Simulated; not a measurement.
ZrSe2 (started from an entry of an open crystallographic database), relaxed with r2SCAN+rVV10 in a PAW code. It is trigonal, P-3m1 (No. 164); conventional cell a = 3.789 Å, c = 6.181 Å, 25.62 Å³ an atom. Zr is surrounded by 6 Se at 2.69 Å; Se is surrounded by 3 Zr at 2.69 Å.

The axes x, y and z are those of this cell:
```
CELL_PARAMETERS angstrom
3.78939 0.00000 0.00000
-1.89469 3.28170 0.00000
0.00000 0.00000 6.18068
ATOMIC_POSITIONS crystal
Zr 0.00000 0.00000 0.00000
Se 0.33333 0.66667 0.25375
Se 0.66667 0.33333 0.74625
```

Unstrained: With PBE the valence top lies at k = (-0.042, 0.005, 0) and the conduction bottom at L, 0.308 eV higher; the smallest vertical gap, at Γ, is 1.051 eV. The r2SCAN gap is indirect, 0.610 eV (k = (-0.042, 0.005, 0) to L), below the direct gap of 1.347 eV at Γ. The HSE06 gap is indirect, 0.956 eV (k = (-0.042, 0.005, 0) to L), below the direct gap of 1.792 eV at Γ. Meshes: PBE 12×12×4, r2SCAN 12×12×4, HSE06 6×6×4. Strains are changes of length per length, and xy shears are angles. After each strain the atoms were relaxed again with r2SCAN+rVV10 within the symmetry that the strain leaves, so tilts or polar shifts that break it weren't tested; points keep the names that they have in the unstrained zone. The values are computed, spin-unpolarised, and not measurements.

**Question.** Estimate what uniaxial +2.78 % along z, other directions held does to the gap.

**Answer.** PBE: the gap goes from 0.308 to 0.363 eV (+0.055 eV); the edges go from (-0.042, 0.005, 0) → L to Γ → L. r2SCAN: the gap goes from 0.610 to 0.680 eV (+0.070 eV); the edges go from (-0.042, 0.005, 0) → L to Γ → L. HSE06: the gap goes from 0.956 to 1.016 eV (+0.060 eV); the edges go from (-0.042, 0.005, 0) → L to Γ → L.

**Question.** Estimate what xy shear, engineering strain (angle) -5.6 % does to the gap.

**Answer.** PBE: the gap goes from 0.308 to 0.093 eV (-0.215 eV); the edges go from (-0.042, 0.005, 0) → L to Γ → L; so small a gap is at the limit of these settings. r2SCAN: the gap goes from 0.610 to 0.394 eV (-0.216 eV); the edges go from (-0.042, 0.005, 0) → L to Γ → L. HSE06: the gap goes from 0.956 to 0.711 eV (-0.245 eV); the edges go from (-0.042, 0.005, 0) → L to Γ → L.

The runs are scalar-relativistic, without spin-orbit coupling.

Where an edge lies off the special points, it is a point of the mesh or the k point where a search put PBE's edge or least direct gap, reused for the other functionals, whose own edges may lie a little apart.

Coordinates of k points refer to the reciprocal vectors of the primitive cell of the runs.

The meshes of the hybrids are coarse, so their gaps aren't converged to the digits shown.

Wall time of the runs with 3 atoms in the input: PBE single point (3 runs), 1.9 to 6.7 s each; r2SCAN single point (3 runs), 3.1 to 14 s each; HSE06 single point (3 runs), 60 s to 1.9 min each. They ran on 4 threads of Intel Xeon Platinum 8175M (Skylake/Cascade Lake) or Intel Xeon Platinum 8488C (Sapphire Rapids). Launch command: `dft run input.yaml --threads 4 --pin off --max-ram 5529MiB --backend cpu --events-out ev --progress --plain --runs-dir out`. Each time covers all that its run computed. The hosts were shared with other jobs. The program was a development build.
